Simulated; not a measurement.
Defect calculation, host SnO

These are results of DFT PBE, scalar-relativistic, plane waves, PAW, not measurements. Run with 420 eV cutoff, 3×3×3 k-mesh, Gaussian smearing of 0.02 eV, collinear spin.

Host crystal, relaxed:

```
CELL_PARAMETERS angstrom
3.86826 0.00000 0.00000
0.00000 3.86826 0.00000
0.00000 0.00000 5.06624
ATOMIC_POSITIONS crystal
Sn 0.00000 0.50000 0.22878
Sn 0.50000 0.00000 0.77122
O 0.50000 0.50000 0.00000
O 0.00000 0.00000 0.00000
```

Supercell of 32 atoms, rows in host cell vectors: 2 0 1; -2 0 1; 0 -2 -1. Atoms relax at the host's cell, keeping the symmetry that the supercell leaves at the site. The cell is small, so energies carry finite-size errors of tenths of an eV. The host's Kohn–Sham gap is 0.49 eV. Atoms are taken from and returned to the elements' standard states. Charged cells are corrected for image charges with the computed static dielectric tensor (mean 18.7) and aligned with the host's potential at far atoms (alignment terms reach 0.22 eV; the program doubts the alignment in some charges, where it is up to 0.22 eV). No band-filling term is added, and the Fermi level counts from the host's valence band top.

Starting moments were lost in some runs.

The defect is an interstitial at (0.000, 0.000, 0.500) of the host cell.

```json
{"charge": "+1", "E_f at the valence band top (eV)": "0.94", "over the neutral state (eV)": "-1.01", "moment (μB)": "0.00", "largest move (Å)": "0.65", "atoms near the site": "4 Sn at 2.49 Å"}
{"charge": "0", "E_f at the valence band top (eV)": "1.95", "over the neutral state (eV)": "0.00", "moment (μB)": "0.00", "largest move (Å)": "0.59", "atoms near the site": "4 Sn at 2.50 Å"}
```

Among the charges computed the stable one is +1 at the valence band top and stays so across the gap. In charge 0 the extra carrier would gain by moving to a band edge of the host, so it isn't bound in the gap. In charge 0 the cell has partly filled bands: a level of the defect may be part filled, the carrier may sit in the host's bands, or levels may cross between the k points, so transitions that involve it are doubtful. Other sites of the defect weren't tried.

Q: Which element is it? Judge by the nearest distance in charge 0 and covalent radii.
A. F
B. Cu
C. Hf
D. Sc
E. Ca

A: B. The nearest neighbour is Sn at 2.50 Å, and the summed covalent radii with Sn are 3.15 Å for Ca, 2.71 Å for Cu, 1.96 Å for F, 3.14 Å for Hf, 3.09 Å for Sc, so Cu fits best. Bonds can miss such sums by a tenth of an ångström or more.

Time and hardware: 6 of the runs behind this took 5.4 s to 6.2 min of wall time each (median 32 s), on 1 to 4 threads of Intel Xeon 6975P-C (Granite Rapids) or Intel Xeon at 2.5 GHz (Skylake/Cascade Lake), where recorded. For example: PBE single point (32 atoms), 25 s on 4 threads; PBE relaxation (2 runs, 33 atoms), 4 to 6.2 min each on 4 threads. Launch command of the longest: `dft run input.yaml --threads 4 --pin off --max-ram 10240MiB --backend cpu --events-out ev --progress --plain --runs-dir out`. This isn't a like-for-like benchmark. Some machines were shared, and the program was a development build.
